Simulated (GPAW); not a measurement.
# InTe (Fm-3m) in GPAW: further runs

One crystal, InTe, is run at these levels: PBE; tasks: single point.

Everything below comes from runs of GPAW 26.7.0. Logs are shortened: lines on timing, memory, paths and dates and some standing lists are left out, and cuts for length are marked. The log counts tension as positive stress, the text compression.

### 1 Starting point

It takes space group Fm-3m (No. 225, cubic). Conventional cell: a = 6.160 Å, b = 6.160 Å, c = 6.160 Å, α = 90.00°, β = 90.00°, γ = 90.00°. Around Te (site symmetry m-3m) lie 6 In at 3.08 Å. In (site symmetry m-3m) is surrounded by 6 Te at 3.08 Å.

### 2 Single point, PBE

The input, run.py:

```python
from ase.dft.bandgap import bandgap
from ase.io import read, write
from ase.units import GPa
from gpaw import GPAW, PW

atoms = read('POSCAR')

calc = GPAW(mode=PW(600),
            xc='PBE',
            kpts={'size': (8, 8, 8), 'gamma': True},
            occupations={'name': 'methfessel-paxton', 'order': 0, 'width': 0.022},
            nbands=18,
            convergence={'density': 1e-05, 'energy': 1e-05},
            maxiter=150,
            txt='gpaw.txt')
atoms.calc = calc
energy = atoms.get_potential_energy()
forces = atoms.get_forces()
stress = atoms.get_stress()
calc.write('gs.gpw')
write('result.traj', atoms)
print(f'Energy: {energy:.6f} eV')
print('Forces (eV/A):')
print(forces.round(4))
print('Stress (GPa):', (stress / GPa).round(3))
print('Fermi level:', round(calc.get_fermi_level(), 4), 'eV')
print(f'Gap: {bandgap(calc)[0]:.4f} eV, direct: {bandgap(calc, direct=True)[0]:.4f} eV')
```

The input, POSCAR:

```
InTe
1.0
    0.0000000000      3.0800000000      3.0800000000
    3.0800000000      0.0000000000      3.0800000000
    3.0800000000      3.0800000000      0.0000000000
Te In
1 1
Direct
    0.5000000000      0.5000000000      0.5000000000
    0.0000000000      0.0000000000      0.0000000000
```

Potentials or basis: GPAW PAW data sets (gpaw-data 1.2.1), pw.

Launch:

```
$ OMP_NUM_THREADS=1 python run.py
```

gpaw.txt:

```text
__  _  _
 | _ |_)|_||  |
 |__||  | ||/\| - 26.7.0

Input parameters:
  mode=PW(ecut=600.0),
  convergence={'density': 1e-05, 'energy': 1e-05},
  kpts=MonkhorstPack(size=(8, 8, 8), gamma=True),
  maxiter=150,
  nbands=18,
  occupations=Occupations(name='methfessel-paxton', order=0, width=0.022),
  xc=XC(name='PBE')

Diagonalizing LCAO Hamiltonian
Converting LCAO to pw mode

                Te

       In

Atoms  # Å, Bohr magnetons
|   | symbol |        x |        y |        z |    initial magnetic moments |
|---|--------|----------|----------|----------|-----------------------------|
| 0 |     Te | 3.080000 | 3.080000 | 3.080000 | ( 0.0000,  0.0000,  0.0000) |
| 1 |     In | 0.000000 | 0.000000 | 0.000000 | ( 0.0000,  0.0000,  0.0000) |

Unit cell  # Å
| periodic |        x |        y |        z |  lengths |    angles |
|----------|----------|----------|----------|----------|-----------|
|      yes | 0.000000 | 3.080000 | 3.080000 | 4.355778 | 60.000000 |
|      yes | 3.080000 | 0.000000 | 3.080000 | 4.355778 | 60.000000 |
|      yes | 3.080000 | 3.080000 | 0.000000 | 4.355778 | 60.000000 |

Number of symmetries: 48
Symmetry operations  # r_c * U_cc + t_c -> r_c
|    | kind |            matrix            |
|----|------|------------------------------|
|  0 |  σ   |  1, 0, 0,  1, 0,-1,  1,-1, 0 |
|  1 |  C2  |  1, 0, 0,  1,-1, 0,  1, 0,-1 |
|  2 |  E   |  1, 0, 0,  0, 1, 0,  0, 0, 1 |
|  3 |  σ   |  1, 0, 0,  0, 0, 1,  0, 1, 0 |
|  4 |  C4  |  1, 0,-1,  1, 0, 0,  1,-1, 0 |
|  5 |  S6  |  1, 0,-1,  1,-1, 0,  1, 0, 0 |
|  6 |  σ   |  1, 0,-1,  0, 1,-1,  0, 0,-1 |
|  7 |  C3  |  1, 0,-1,  0, 0,-1,  0, 1,-1 |
|  8 |  S6  |  1,-1, 0,  1, 0, 0,  1, 0,-1 |
|  9 |  C4  |  1,-1, 0,  1, 0,-1,  1, 0, 0 |
| 10 |  C3  |  1,-1, 0,  0,-1, 1,  0,-1, 0 |
| 11 |  σ   |  1,-1, 0,  0,-1, 0,  0,-1, 1 |
| 12 |  σ   |  0, 1, 0,  1, 0, 0,  0, 0, 1 |
| 13 |  C4  |  0, 1, 0,  0, 1,-1, -1, 1, 0 |
| 14 |  C3  |  0, 1, 0,  0, 0, 1,  1, 0, 0 |
| 15 |  S6  |  0, 1, 0, -1, 1, 0,  0, 1,-1 |
| 16 |  C2  |  0, 1,-1,  1, 0,-1,  0, 0,-1 |
| 17 |  σ   |  0, 1,-1,  0, 1, 0, -1, 1, 0 |
| 18 |  S4  |  0, 1,-1,  0, 0,-1,  1, 0,-1 |
| 19 |  C4  |  0, 1,-1, -1, 1, 0,  0, 1, 0 |
| 20 |  C3  |  0, 0, 1,  1, 0, 0,  0, 1, 0 |
| 21 |  σ   |  0, 0, 1,  0, 1, 0,  1, 0, 0 |
| 22 |  S6  |  0, 0, 1,  0,-1, 1, -1, 0, 1 |
| 23 |  C4  |  0, 0, 1, -1, 0, 1,  0,-1, 1 |
| 24 |  S4  |  0, 0,-1,  1, 0,-1,  0, 1,-1 |
| 25 |  C3  |  0, 0,-1,  0, 1,-1,  1, 0,-1 |
| 26 |  C2  |  0, 0,-1,  0,-1, 0, -1, 0, 0 |
| 27 |  S6  |  0, 0,-1, -1, 0, 0,  0,-1, 0 |
| 28 |  S4  |  0,-1, 1,  1,-1, 0,  0,-1, 0 |
| 29 |  C4  |  0,-1, 1,  0, 0, 1, -1, 0, 1 |
| 30 |  C2  |  0,-1, 1,  0,-1, 0,  1,-1, 0 |
| 31 |  σ   |  0,-1, 1, -1, 0, 1,  0, 0, 1 |
| 32 |  C3  |  0,-1, 0,  1,-1, 0,  0,-1, 1 |
| 33 |  S6  |  0,-1, 0,  0, 0,-1, -1, 0, 0 |
| 34 |  S4  |  0,-1, 0,  0,-1, 1,  1,-1, 0 |
| 35 |  C2  |  0,-1, 0, -1, 0, 0,  0, 0,-1 |
| 36 |  C2  | -1, 1, 0,  0, 1, 0,  0, 1,-1 |
| 37 |  S6  | -1, 1, 0,  0, 1,-1,  0, 1, 0 |
| 38 |  S4  | -1, 1, 0, -1, 0, 1, -1, 0, 0 |
| 39 |  C3  | -1, 1, 0, -1, 0, 0, -1, 0, 1 |
| 40 |  S6  | -1, 0, 1,  0, 0, 1,  0,-1, 1 |
| 41 |  C2  | -1, 0, 1,  0,-1, 1,  0, 0, 1 |
| 42 |  C3  | -1, 0, 1, -1, 1, 0, -1, 0, 0 |
| 43 |  S4  | -1, 0, 1, -1, 0, 0, -1, 1, 0 |
| 44 |  C2  | -1, 0, 0,  0, 0,-1,  0,-1, 0 |
| 45 |  i   | -1, 0, 0,  0,-1, 0,  0, 0,-1 |
| 46 |  σ   | -1, 0, 0, -1, 1, 0, -1, 0, 1 |
| 47 |  C2  | -1, 0, 0, -1, 0, 1, -1, 1, 0 |

BZ-sampling:
  Number of BZ points: 512
  Number of IBZ points: 29

  Monkhorst-Pack size: [8, 8, 8]
  Monkhorst-Pack shift: [0.0625, 0.0625, 0.0625]

K-points  # in reciprocal-cell coordinates
|     |                                coordinates |     weight |
|-----|--------------------------------------------|------------|
|   0 | (  0.00000000,   0.00000000,   0.00000000) | 0.00195312 |
|   1 | (  0.12500000,   0.12500000,   0.00000000) | 0.01171875 |
|   2 | (  0.12500000,   0.12500000,   0.12500000) | 0.01562500 |
|   3 | (  0.25000000,   0.12500000,   0.12500000) | 0.02343750 |
|   4 | (  0.25000000,   0.25000000,   0.00000000) | 0.01171875 |
|   5 | (  0.25000000,   0.25000000,   0.12500000) | 0.04687500 |
|   6 | (  0.25000000,   0.25000000,   0.25000000) | 0.01562500 |
|   7 | (  0.37500000,   0.25000000,  -0.37500000) | 0.04687500 |
|   8 | (  0.37500000,   0.25000000,   0.12500000) | 0.04687500 |
|   9 | (  0.37500000,   0.25000000,   0.25000000) | 0.04687500 |
| ... |                                            |            |
|  28 | (  0.50000000,   0.50000000,   0.50000000) | 0.00781250 |

Plane wave coefficients: 1964
Cutoff: 600.0 eV

Spin-components: 1 (collinear spins)
Bands:           18
Projectors:      11
Spin-degeneracy: 2
Datatype:        complex128

Parallelization:
  kpt:    1
  domain: 1
  band:   1

Density:
  Valence electrons: 19.0
  Components: 1
  Grid points: [25 25 25]
  Charge: 0.0  # |e|

Potential:
  Grid points: [25 25 25]

species:
  Te:
    name:    Tellurium
    Z:       52.0
    valence: 6
    core:    46
    charge:  0.0  # [|e|]
    compensation charges:
      type: gauss
      rc: 0.36  # [Å]
      lmax: 2
    cutoffs:
      filter: 2.09  # [Å]
      core: 3.17  # [Å]
    projectors
    | kind |    occ | energy [eV] | rcut [Å] |
    |------|--------|-------------|----------|
    |   5s |  2.000 |     -15.089 |    1.180 |
    |   5p |  4.000 |      -5.955 |    1.196 |
    |    s |        |      12.123 |    1.180 |
    |    p |        |      21.256 |    1.196 |
    |    d |        |       0.000 |    1.238 |

    Using partial waves for Te as LCAO basis

  In:
    name:    Indium
    Z:       49.0
    valence: 13
    core:    36
    charge:  0.0  # [|e|]
    compensation charges:
      type: gauss
      rc: 0.36  # [Å]
      lmax: 2
    cutoffs:
      filter: 2.09  # [Å]
      core: 2.48  # [Å]
    projectors
    | kind |    occ | energy [eV] | rcut [Å] |
    |------|--------|-------------|----------|
    |   5s |  2.000 |      -8.203 |    1.185 |
    |   5p |  1.000 |      -2.521 |    1.244 |
    |   4d | 10.000 |     -18.629 |    1.148 |
    |    s |        |      19.008 |    1.185 |
    |    p |        |      24.691 |    1.244 |
    |    d |        |       8.583 |    1.148 |

    Using partial waves for In as LCAO basis

Reference energy: -344766.103094  # eV

eigensolver:
  PPCG
  Converge bands: occupied
  niter=2

density mixing:
  MSR1-Mixer
  Pratt-step length: 0.05
  Maximum mixing coefficient: 0.75
  Old densities: 10
  SVD Regularization: 0.005
  Good broyden scale: 1.0
  Trust region scale: 1.0
  Backstep threshold: 4.0
  History deletion threshold: 6.0
  Fourier metric: weight=20.0, sigma=0.015

occupation numbers:
  Methfessel-Paxton:
    width: 0.0220  # eV
    order: 0

poisson solver:
  ecut: 4800.0  # eV

xc functional:
  name: PBE with 2 nearest neighbor stencil

convergence criteria:
- Maximum integral of absolute [dens]ity change: 1e-05 electrons / valence electron
- Maximum [total energy] change in last 3 cyles: 1e-05 eV / valence electron
- Maximum integral of absolute [eigenst]ate change: 4e-08 eV^2 / valence electron
maximum number of iterations: 150

SCF iterations
|iter     | |      energy | eigst |  dens |
|---------|-|-------------|-------|-------|
|iter:   1| |   -6.575400 | -0.29 |       |
|iter:   2| |   -6.568132 | -2.33 | -1.45 |
|iter:   3| |   -6.531220 | -2.39 | -1.48 |
|iter:   4| |   -6.532478 | -3.59 | -2.06 |
|iter:   5| |   -6.532744 | -4.64 | -2.59 |
|iter:   6| |   -6.532763 | -5.98 | -3.20 |
|iter:   7| |   -6.532764c| -7.55c| -4.06 |
|iter:   8| |   -6.532764c| -7.57c| -4.66 |
|iter:   9| |   -6.532764c| -8.54c| -5.83c|

Converged in 9 steps
Energy contributions relative to reference atoms: (reference = -344766.103094)

Energy contributions:
  Kinetic:          22.456287
  Coulomb:         -20.922667
  Zero:              0.301229
  External:          0.000000
  Xc:               -8.367052
  Entropy:          -0.001120
  Spinorbit:         0.000000
  ----------------------------
  Free energy:      -6.533324
  Extrapolated:     -6.532764

dipole moment: (-20.745989, -20.745989, -20.745989)  # |e|*Ang

Fermi level: 6.805
Eigenvalues  # (at kpt = [0.000, 0.000, 0.000])
| band index |      eig [eV] | occ [0-2] |
|------------|---------------|-----------|
|          0 |        -7.942 |     2.000 |
|        ... |               |           |
|          2 |        -7.917 |     2.000 |
|          3 |        -7.917 |     2.000 |
|          4 |        -7.917 |     2.000 |
|          5 |        -5.934 |     2.000 |
|          6 |         4.478 |     2.000 |
|          7 |         5.030 |     2.000 |
|          8 |         5.030 |     2.000 |
|          9 |         5.030 |     2.000 |
|         10 |        11.980 |     0.000 |
|         11 |        11.980 |     0.000 |
|         12 |        11.980 |     0.000 |
|         13 |        12.257 |     0.000 |
|         14 |        12.257 |     0.000 |
|         15 |        12.257 |     0.000 |
|         16 |        13.910 |     0.000 |
|         17 |        14.791 |     0.000 |

No gap
No difference between direct/indirect transitions

Forces  # eV/Ang
|        x |       y |       z |
|----------|---------|---------|
| -0.00000 | 0.00000 | 0.00000 |  # Te   0
|  0.00000 | 0.00000 | 0.00000 |  # In   1

Stress tensor  # eV/Ang^3
|         x |         y |         z |
|-----------|-----------|-----------|
| -0.016459 | -0.000000 | -0.000000 |
| -0.000000 | -0.016459 |  0.000000 |
| -0.000000 |  0.000000 | -0.016459 |

# Writing to gs.gpw (mode='')
```

It took 16 s on 1 thread of Arm Neoverse V1, shared host; peak memory 0.17 GiB.

What came out:

```
Free energy            : -6.5333 eV
Pressure               : 2.6 GPa
Band gap on the k mesh : none (metal or under the smearing width)
```

The run has no spin-orbit coupling, so splittings on Te are missing.

(Part 1 of 2 ends here.)
